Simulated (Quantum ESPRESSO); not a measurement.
**Sb in Quantum ESPRESSO: the effect of smearing width**

Slab: Sb, a slab with vacuum.

```
CELL_PARAMETERS angstrom
3.16000 0.00000 0.00000
0.00000 3.16000 0.00000
0.00000 0.00000 24.48000
ATOMIC_POSITIONS crystal
Sb 0.00000 0.00000 0.30637
Sb 0.00000 0.00000 0.43546
Sb 0.00000 0.00000 0.56454
Sb 0.00000 0.00000 0.69363
```

The slab is cut from a database's or a generator's crystal, which needn't be the stable form of the element.

Alike in all runs:

```yaml
Program: Quantum ESPRESSO 7.5
Task: work function
Functional: PBE
Potentials_or_basis: PseudoDojo 0.4.1 SR PBE standard
Cutoff: 1088 eV
Density_cutoff: 4354 eV
k_mesh: 8 × 8 × 1
Spin: no spin polarisation
```

```csv
smearing width,occupations,largest force (eV/Å),work function (eV)
0.01,"gaussian, width 0.01 eV",0.59,4.41
0.025,"gaussian, width 0.025 eV",0.58,4.41
0.05,"gaussian, width 0.05 eV",0.57,4.40
0.1,"gaussian, width 0.1 eV",0.56,4.38
0.2,"gaussian, width 0.2 eV",?,?
```

**Question.** What does the run with smearing width 0.2 give?

**Answer.** Largest force 0.51 eV/Å; work function 4.40 eV.

Worked out: A straight line through the other rows of the largest force, of slope -0.316 eV/Å per unit of smearing width, extrapolates to 0.53 eV/Å, against the run's 0.51. A straight line through the other rows of the work function, of slope -0.353 eV per unit of smearing width, extrapolates to 4.35 eV, against the run's 4.40.

Run times: 5 timed runs behind this needed 2 to 2.1 min of wall time each (median 2 min), on 2 MPI ranks of Arm Neoverse V2. The hosts were shared with other jobs.
